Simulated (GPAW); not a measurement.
AsP:

```
As P
1.0
     1.84263    1.06384    3.32627
    -1.84263    1.06384    3.32627
     0.00000   -2.12769    3.32627
As P
1 1
Direct
  0.77252 0.77252 0.77252
  0.22748 0.22748 0.22748
```

The cell comes from a database or a generator and needn't be the stable form of this composition.

- Program: GPAW 26.7.0
- Task: single point
- Functional: PBE
- Potentials or basis: GPAW PAW data sets (gpaw-data 1.2.1)
- Cutoff: 600 eV
- Basis: pw
- k mesh: 9 × 9 × 9
- Occupations: fermi-dirac, width 0.05 eV
- Spin: no spin polarisation

On this cell: pressure -0.2 GPa; largest force 0.009 eV/Å; band gap on the k mesh none (metal or under the smearing width).

The same run follows on a disturbed copy (atoms moved at random, drawn with an rms of 0.05 Å):

```
As P
1.0
     1.84263    1.06384    3.32627
    -1.84263    1.06384    3.32627
     0.00000   -2.12769    3.32627
As P
1 1
Direct
  0.77926 0.77912 0.76788
  0.22736 0.22317 0.23744
```

Problem. What changes?

Solution. The energy (extrapolated to zero smearing) moves by +3.2 meV/atom; pressure 0.2 GPa; largest force 0.267 eV/Å; band gap on the k mesh none (metal or under the smearing width).

Forces in eV/Å, atoms in the order of the input:
```
As   0.028 -0.233 -0.128
P   -0.028  0.233  0.128
```

Stress tensor (GPa, compression positive):
```
-0.43  0.00 -0.16
 0.00  0.10  1.16
-0.16  1.16  0.85
```

Timing: of two timed runs behind this (PBE single point; inputs of 2 atoms), the shorter needed 34 s of wall time and the longer 2.2 min, on one thread of Arm Neoverse V1. The hosts were shared, so the times are rough.
